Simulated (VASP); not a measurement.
## From an unnamed-code input to VASP: LuN (strained measured structure)

Unnamed-code input

```yaml
crystal:
  lattice:
    - [0.0, 2.321055559, 2.321055559]
    - [2.321055559, 0.0, 2.321055559]
    - [2.321055559, 2.321055559, 0.0]
  atoms:
    - { symbol: Lu, position: [0.0, 0.0, 0.0] }
    - { symbol: "N", position: [0.5, 0.5, 0.5] }
kpoints:
  mp_grid: { grid: [10, 10, 10] }
  band_path:
    path:
      - [0.0, 0.0, 0.0]
      - [0.5, 0.0, 0.5]
      - [0.625, 0.25, 0.625]
      - [0.375, 0.375, 0.75]
      - [0.5, 0.5, 0.5]
      - [0.5, 0.25, 0.75]
      - [0.0, 0.5, 0.5]
    npoints: 1
hamiltonian:
  xc: pbe
scf:
  occupations: { method: fermi_dirac, width: 0.02 }
  n_extra_bands: 4
output:
  forces: true
  stress: true
  eigenvalues: true
```

Write VASP inputs for this cell and level of theory.



INCAR

```
LWAVE = .FALSE.
ENCUT = 520
ISMEAR = -1
PREC = Accurate
IBRION = -1
NBANDS = 14
LASPH = .TRUE.
EDIFF = 1E-7
NELM = 120
GGA = PE
LCHARG = .FALSE.
ISIF = 2
LREAL = .FALSE.
NSW = 0
SIGMA = 0.02
```

KPOINTS

```
KPOINTS created by Atomic Simulation Environment
0
Gamma
10 10 10
0 0 0
```

KPOINTS_OPT

```
special points
7
Reciprocal
0.0000000000 0.0000000000 0.0000000000 1
0.5000000000 0.0000000000 0.5000000000 1
0.6250000000 0.2500000000 0.6250000000 1
0.3750000000 0.3750000000 0.7500000000 1
0.5000000000 0.5000000000 0.5000000000 1
0.5000000000 0.2500000000 0.7500000000 1
0.0000000000 0.5000000000 0.5000000000 1
```

POSCAR

```
Lu N
 1.0000000000000000
     0.0000000000000000    2.3210555589999999    2.3210555589999999
     2.3210555589999999    0.0000000000000000    2.3210555589999999
     2.3210555589999999    2.3210555589999999    0.0000000000000000
 Lu  N
   1   1
Cartesian
  0.0000000000000000  0.0000000000000000  0.0000000000000000
  2.3210555589999999  2.3210555589999999  2.3210555589999999
```

VASP ran with the recommended PBE PAW datasets (14 valence electrons in the cell). Other inputs would serve too.

|  | unnamed code | VASP |
| --- | --- | --- |
| gap between bands v and c | -0.41 eV (bands overlap: a metal) | 0.06 eV |
| least direct gap | 0.24 eV | 0.58 eV |
| pressure | 15.3 GPa | 14.7 GPa |

Each program uses its own PAW datasets. VASP's cell holds 14 valence electrons and the unnamed code's 30. The unnamed code's stress includes a Pulay correction; VASP's doesn't.

Run time: the PBE single point behind this (2 atoms in its input) took 9.7 s of wall time on one MPI rank of Intel Xeon Platinum 8488C. Command: `mpirun -np 1 vasp_std`. The host was shared with other jobs, which can slow a run.
